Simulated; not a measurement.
**Ga2AsP under pressure: fit and missing row**

Ga2AsP, R3m, a = 3.922 Å, c = 19.226 Å. The structure is a Materials Project entry; whether it is the stable form wasn't checked. The program: PBEsol, PAW, 420 eV, Γ-centred 12×12×12 mesh on 4 atoms, Gaussian smearing 0.02 eV; no spin polarisation. Cell and atoms are relaxed at each pressure, and no other structure is tried, so the rows at high pressure may lie past a change of phase.

| V (Å³/atom) | P (GPa) |
| --- | --- |
| 16.126 | 39.98 |
| 17.900 | 20.00 |
| 19.243 | 10.04 |
| 20.151 | 5.03 |
| ? | 2.00 |
| 21.345 | 0.00 |
| 21.948 | -2.00 |

Question: Take V0 = 21.345 Å³/atom, fit the third-order Birch–Murnaghan form to the other rows, and predict the missing volume.

Answer: With the Eulerian strain f = ½[(V0/V)^(2/3) − 1] and y = P/[3f(1 + 2f)^(5/2)], the form is the line y = B0 + 1.5 B0 (B0′ − 4) f. Rows (f, y): 0.10277, 81.3; 0.06225, 79.9; 0.03578, 78.7; 0.01956, 77.9; -0.00920, 75.9. Means f = 0.04223, y = 78.740; Σ(Δf)² = 0.007266, ΣΔfΔy = 0.3436; the slope is their ratio. y = 76.74 + 47.28 f GPa, so B0 = 76.7 GPa and B0′ = 4 + 2 × (47.28)/(3 × 76.74) = 4.41. P = 2.00 GPa is met at f = 0.00829 (y = 77.13), so V = V0 (1 + 2f)^(−3/2) = 20.825 Å³/atom. The run gave 20.825 Å³/atom, the same to the digits shown.

Timing: 13 of the runs behind this (inputs of 4 atoms) needed 21 s to 2.7 min of wall time each (median 58 s), on 1 to 4 threads of Intel Xeon 6975P-C (Granite Rapids) or Intel Xeon Platinum 8488C (Sapphire Rapids). Of these: PBEsol cell relaxation, 21 s on 4 threads. The hosts were shared with other jobs. The program was a development build.
